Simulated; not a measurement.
## One relaxed cell of TlF at several levels

A database entry relaxed whole under r2SCAN at zero pressure (P4/nmm, No. 129):

```xyz
4
Lattice="3.6975 0.0000 0.0000 0.0000 3.6975 0.0000 0.0000 0.0000 6.3067" Properties=species:S:1:pos:R:3 pbc="T T T"
Tl    1.8488    0.0000    1.5857
Tl    0.0000    1.8488    4.7210
F     1.8488    0.0000    5.4635
F     0.0000    1.8488    0.8432
```

Its volume is 21.56 Å³ an atom, -1.6 % against the entry's 21.91, a cell as deposited in COD (2000).

Single points on this cell with plane-wave PAW DFT (r2SCAN 500 eV, hybrids 420 eV; fermi-dirac occupations of width 0.020 eV; no moments): r2SCAN on a 8×8×6 Γ-centred mesh; r2SCAN with spin-orbit coupling on a 8×8×6 Γ-centred mesh; HSE06 on a 6×6×4 Γ-centred mesh; PBE0 on a 6×6×4 Γ-centred mesh.

**Question.** What does each level give for gap and charges?

**Answer.** The runs give:

```json
{"level": "r2SCAN", "gap (eV), or kind": "3.31", "pressure (GPa)": "0.0", "Bader charge of Tl (e)": "+0.80", "Bader charge of F (e)": "-0.80"}
{"level": "r2SCAN with spin-orbit coupling", "gap (eV), or kind": "3.15", "pressure (GPa)": "-0.2", "Bader charge of Tl (e)": "+0.79", "Bader charge of F (e)": "-0.79"}
{"level": "HSE06", "gap (eV), or kind": "its mesh misses the band edges", "pressure (GPa)": "1.4", "Bader charge of Tl (e)": "+0.82", "Bader charge of F (e)": "-0.82"}
{"level": "PBE0", "gap (eV), or kind": "its mesh misses the band edges", "pressure (GPa)": "1.3", "Bader charge of Tl (e)": "+0.82", "Bader charge of F (e)": "-0.82"}
```

Under r2SCAN the gap is 3.31 eV, over mesh and band path. Spin-orbit coupling moves the r2SCAN gap by -0.16 eV.

Caveats: the relaxation kept the start's symmetry; hybrid pressures are good to a few tenths of a GPa; pressure is positive in compression.

Run times: 5 timed runs behind this (inputs of 4 atoms) needed 27 s to 2.7 min of wall time each (median 52 s), on 2 threads of Arm Neoverse V2. Launch command: `dft run input.yaml --threads 2 --pin off --max-ram 5632MiB --backend cpu --events-out ev --progress --plain --runs-dir out`. The hosts were shared, so the times are rough. The program was a development build.
